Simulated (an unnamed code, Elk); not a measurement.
MoS₂ (R3m): several responses side by side

The conventional cell has a = 3.143 Å, b = 3.143 Å, c = 18.842 Å, α = 90.00°, β = 90.00°, γ = 120.00°. Mo (atom 1) has 6 S at 2.39 Å as nearest neighbours. S (atom 2) is surrounded by 3 Mo at 2.39 Å. Around S (atom 3) lie 3 Mo at 2.39 Å.

The unnamed code runs use the cell relaxed by PAW under their functional, Elk runs the cell as listed.

(1) What are its gap and electron mass? (PBEsol, all-electron LAPW in the unnamed code, scalar-relativistic; a = 3.143, c = 18.842 Å; k mesh 8×8×8, fixed occupations, basis error target 1 meV/atom)

(2) How far does TB-mBJ open the gap? (TB-mBJ, all-electron APW+lo in Elk 11.2.3 with local patches, scalar-relativistic; a = 3.160, c = 18.450 Å; k mesh 14×14×14, Fermi-Dirac smearing of 0.027 eV, RKmax 7.5; semilocal: PBEsol on 14×14×14)

(3) How stiff is it? (PBEsol, all-electron LAPW in the unnamed code, scalar-relativistic; a = 3.143, c = 18.844 Å; k mesh 8×8×8, strains of ±0.005, fixed occupations, basis error target 1 meV/atom)

(4) How does it vibrate? (PBEsol, all-electron LAPW in the unnamed code, scalar-relativistic; a = 3.143, c = 18.844 Å; k mesh 8×8×8, fixed occupations, basis error target 1 meV/atom; q mesh 2×2×2)

(5) How does it screen a field? (PBEsol, PAW on the unnamed code's default frozen-core files (fitted under PBE), scalar-relativistic; a = 3.143, c = 18.844 Å; k mesh 8×8×8, fixed occupations, cutoff 420 eV)

(6) How much do local fields and the kernel change ε∞?

Answers

(1) Kohn-Sham band edges (the gap between refined extrema, the direct gap on the fine mesh): gap = 0.99 eV, least direct gap = 1.80 eV, electron conductivity mass = 0.628 mₑ, ε∞ without local fields (PAW) = 13.70.

(2) Kohn-Sham gaps on a k mesh: semilocal gap = 0.91 eV, TB-mBJ gap = 1.12 eV, c = 1.23.

(3) Elastic moduli (Hill averages, relaxed ions; θ_D from sound speeds over directions): B = 42.0 GPa, G = 32.2 GPa, C11 = 225 GPa, C33 = 17.8 GPa, C44 = 10.3 GPa, ν = 0.195, θ_D = 240 K.

(4) Harmonic phonons by finite displacements (no LO-TO term; negative means unstable): highest mode = 471 cm⁻¹, lowest at L = 156 cm⁻¹, lowest at F = 159 cm⁻¹, lowest at T = 24.4 cm⁻¹, lowest optical at Γ = 287 cm⁻¹, highest at Γ = 468 cm⁻¹.

(5) Dielectric response and Born charges by linear response (direction means): ε∞ = 11.93, largest |Z*| = 0.95 e, ε₀ = 12.1.

(6) From 13.70 (independent particles) to 11.93 (linear response), -13 %. The two sums use different k meshes, so a part of a few per cent can be the mesh's.

Keep in mind: no spin-orbit coupling on heavy atoms (band edges, TB-mBJ); semilocal gaps are low, and light masses and ε∞ follow the gap (band edges); no dispersion correction, so the spacing and stiffness between layers or molecules are poor (band edges, moduli, phonons, field response); TB-mBJ has no energy functional, levels alone carry meaning (TB-mBJ); constants at zero field, no piezoelectric stiffening (moduli); frozen-core PAW files fitted under PBE, their cores solved anew for the functional of the run (field response); zone-boundary modes aren't tested (field response); field response not resolved by the mesh (field response); semilocal gaps are low, so ε∞ comes out large.

Run times (wall time, on 2 threads of various Arm Neoverse and Intel Xeon processors): PBEsol band structure in the unnamed code (2 runs, 3 atoms), 83 s to 1.9 min each; PBEsol elastic-constant run in the unnamed code (3 atoms), 17 min; PBEsol phonon run in the unnamed code (2 runs), 80 s to 52 min each. The hosts were shared, and the unnamed code was a development build.
